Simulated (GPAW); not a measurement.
The system is SrO.

```
Sr O
1.0
     0.00000    2.56630    2.56630
     2.56630    0.00000    2.56630
     2.56630    2.56630    0.00000
Sr O
1 1
Direct
  0.50000 0.50000 0.50000
  0.00000 0.00000 0.00000
```

```yaml
Program: GPAW 26.7.0
Task: relaxation of cell and atoms
Functional: PBEsol
Dispersion: D3(BJ)+ATM
Potentials_or_basis: PAW data sets generated in the run's folder for this functional
Cutoff: 800 eV
Basis: pw
k_mesh: 9 × 9 × 9
Occupations: fermi-dirac, width 0.05 eV
Spin: no spin polarisation
```

At the start: pressure -2.3 GPa; volume 16.90 Å³/atom.

Q: How do energy, volume and symmetry change on relaxing?

A: Over 3 steps the energy falls by 2.7 meV/atom and the volume is 16.49 Å³/atom (-2.4 %); space group Fm-3m (No. 225, to 0.05 Å).

The path:
```tsv
step	energy change (eV)	largest force (eV/Å)	pressure (GPa)	volume (Å³)
1	0.0000	0.0000	-2.26	33.80
2	-0.0021	0.0000	-1.80	33.63
3	-0.0054	0.0000	0.06	32.98
```

Final structure:
```
CELL_PARAMETERS angstrom
0.00000 2.54538 2.54538
2.54538 0.00000 2.54538
2.54538 2.54538 0.00000
ATOMIC_POSITIONS crystal
Sr 0.50000 0.50000 0.50000
O 0.00000 0.00000 0.00000
```

Caveat: the real-space grid changes only in steps as the cell moves.

The GPAW run behind this (2 atoms in its input) needed 44 s (wall time) on one thread of Arm Neoverse V2. The host was shared, so the time is rough.
